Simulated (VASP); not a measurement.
Here is a VASP 6.6.1 calculation.

The input INCAR:

```
  ALGO = Fast
  EDIFF = 1E-7
  EDIFFG = -0.01
  ENCUT = 600
  GGA = PE
  GGA_COMPAT = False
  IBRION = 2
  ISIF = 3
  ISMEAR = -1
  LASPH = True
  LCHARG = False
  LMAXMIX = 4
  LNONCOLLINEAR = True
  LORBIT = 11
  LREAL = False
  LSORBIT = True
  LWAVE = False
  MAGMOM = 0 0 0 0 0 0
  NELM = 60
  NSW = 60
  PREC = Accurate
  SIGMA = 0.05
```

KPOINTS

```
k-points
0
Gamma
  7 7 7
```

The input POSCAR:

```
SiRu
1.0
    2.9161240700      0.0000000000      0.0000000000
    0.0000000000      2.9161240700      0.0000000000
    0.0000000000      0.0000000000      2.9161240700
Ru Si
1 1
Direct
    0.0000000000      0.0000000000      0.0000000000
    0.5000000000      0.5000000000      0.5000000000
```

Potentials or basis: VASP PAW PBE potentials, release 64 (Ru_pv, Si).

The run is started by

```console
$ cat potpaw_PBE.64/Ru_pv/POTCAR potpaw_PBE.64/Si/POTCAR > POTCAR
$ mpirun -np 1 vasp_ncl > vasp.out
```

Q: What does it give for the space group after relaxing (to 0.05 Å)?

A: Pm-3m (No. 221).

Q: Estimate the relaxed cell.

A: a = 2.941 Å, b = 2.941 Å, c = 2.941 Å, α = 90.00°, β = 90.00°, γ = 90.00°.

Q: What does it give for the relaxed volume?

A: 12.72 Å³/atom.

Final structure:
```
Ru Si
1.0
     2.94114    0.00000    0.00000
     0.00000    2.94114    0.00000
     0.00000    0.00000    2.94114
Ru Si
1 1
Direct
  0.00000 0.00000 0.00000
  0.50000 0.50000 0.50000
```

The PBE cell relaxation with spin-orbit coupling behind this (2 atoms in its input) took 39 s of wall time on one MPI rank of Intel Xeon 6975P-C (Granite Rapids). The host was shared, so the time is rough.
